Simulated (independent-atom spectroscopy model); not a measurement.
Simulated ion backscattering from a thin film (Rutherford cross sections with L'Ecuyer screening, mean atomic weights, no energy loss or resonances); ideal resolution, and atoms about as light as the ion give no peak. Conditions: 0.1 MeV ¹H ions, scattering angle 120°.

Task: Which composition gives this spectrum?

```tsv
energy (keV)	relative intensity
89.8	27.1
94.7	91.4
96.7	100.0
```

In this model the signal per atom, relative to the largest, is 0.135 for the peak at 89.8, 0.457 for the peak at 94.7, 1.00 for the peak at 96.7.

A. YFe₁₀Si₂
B. YFe₄Si₂
C. Y₃Fe₂Si₃
D. YFe₂Si₂

Result: D. Assignments: 89.8 Si, 94.7 Fe, 96.7 Y. Intensity over signal per atom gives Si 27.1/0.135 ≈ 200, Fe 91.4/0.457 ≈ 200, Y 100.0/1.00 ≈ 100, in the ratio 2 : 2 : 1.
